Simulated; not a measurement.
This script for an equation of state with a fit of CaH2O2, space group P-3m1 with the program through its Python package holds a mistake.

Script `eos_cah2o2.py`:
```python
"""Bulk modulus of CaH2O2 from an E(V) curve."""

import dft as az
from ase.eos import EquationOfState
from ase.units import GPa
import numpy as np

vectors0 = np.array([
    [3.589, 0.0, 0.0],
    [-1.7945, 3.108165, 0.0],
    [0.0, 0.0, 4.911],
])
sites = [
    ("Ca", [0.0, 0.0, 0.0]),
    ("H", [1 / 3, 2 / 3, 0.5715]),
    ("H", [2 / 3, 1 / 3, 0.4285]),
    ("O", [1 / 3, 2 / 3, 0.7659]),
    ("O", [2 / 3, 1 / 3, 0.2341]),
]


def build(cell):
    crystal = az.Crystal(lattice=az.Lattice.of(cell))
    for symbol, position in sites:
        crystal = crystal.atom(symbol, position)
    return crystal

# scale the volume, keep shape and fractions
volumes, energies, pressures = [], [], []
for scale in np.linspace(0.94, 1.06, 7):
    cell = vectors0 * scale ** (1 / 3)
    job = (
        build(cell).calculation()
        .functional("PBEsol")
        .pseudopotentials("paw")
        .basis(510)
        .occupations("Fixed")
        .kpoints(6, 6, 4)
        .stress()
    )
    data = job.run(threads=1).report()
    volumes.append(abs(np.linalg.det(cell)) / len(sites))
    energies.append(data["free_energy_ev"] / len(sites))
    pressures.append(np.trace(data["stress_gpa"]) / 3)
    print(f"V = {volumes[-1]:8.4f} A^3/atom  F = {energies[-1]:.5f} eV/atom  P = {pressures[-1]:8.3f} GPa")

eos = EquationOfState(volumes, energies, eos="murnaghan")
v0, e0, bulk = eos.fit()
print(f"V0 = {v0:.4f} A^3/atom, E0 = {e0:.5f} eV/atom, B = {bulk / GPa:.1f} GPa")
```

```console
$ python eos_cah2o2.py
Traceback (most recent call last):
  File "eos_cah2o2.py", line 41, in <module>
    data = job.run(threads=1).report()
TypeError: 'dict' object is not callable
```

Why does it end like this?

The fault: report is a dict, not a method. Mended:

```diff
--- before
+++ after
@@ -40,3 +40,3 @@
     )
-    data = job.run(threads=1).report()
+    data = job.run(threads=1).report
     volumes.append(abs(np.linalg.det(cell)) / len(sites))
```

With that change:

Output of `python eos_cah2o2.py`:
```text
V =  10.2992 A^3/atom  F = -590.23759 eV/atom  P =    6.505 GPa
V =  10.5184 A^3/atom  F = -590.24487 eV/atom  P =    4.184 GPa
V =  10.7375 A^3/atom  F = -590.24914 eV/atom  P =    2.084 GPa
V =  10.9566 A^3/atom  F = -590.25067 eV/atom  P =    0.184 GPa
V =  11.1758 A^3/atom  F = -590.24972 eV/atom  P =   -1.536 GPa
V =  11.3949 A^3/atom  F = -590.24654 eV/atom  P =   -3.094 GPa
V =  11.6140 A^3/atom  F = -590.24132 eV/atom  P =   -4.505 GPa
V0 = 10.9791 A^3/atom, E0 = -590.25068 eV/atom, B = 89.5 GPa
```

What to keep in mind:
- Absolute energies stand on the zero of these potentials, so only differences at equal settings mean something.
- Shape and fractional positions are held along the curve, so the bulk modulus is an upper value where they are free to relax, by a factor of two or more in layered or hydrogen-bonded cells.
- Pressure is positive in compression.
- The structure is a deposited one; some such entries were measured under pressure or heat, so a shift against it needn't be the functional's error alone.
- Cost: of the order of 11 core-seconds.

(Lines on the test bed's own set-up are left out of the output.)
